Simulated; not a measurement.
Theory: DFT r2SCAN, scalar-relativistic, plane waves, PAW. All cells share a 500 eV cutoff and Γ-centred k meshes spaced at most 0.3 Å⁻¹ (0.19 for metals, 2π included).

These are static lattice energies at zero pressure. Only the structures computed here compete, so a lower one can exist. The k mesh leaves about 4 meV/atom of noise in metals. Spin–orbit coupling is left out. No run is spin-polarised.

3 distinct structures were compared, and only named types are asked about.

(1) Which is lower for Ta3Si, the Cu3Au (L1_2) or the A15 structure, and by how much?

## Answers

(1) The A15 structure, by 118 meV/atom. It takes 16.6 Å³/atom against 16.7.

Run times: 5 of the runs behind this (r2SCAN cell relaxation) took 9 s to 38 min of wall time each (median 67 s), on one thread of various AMD EPYC, Arm Neoverse and Intel Xeon processors. Shared hosts; development build.
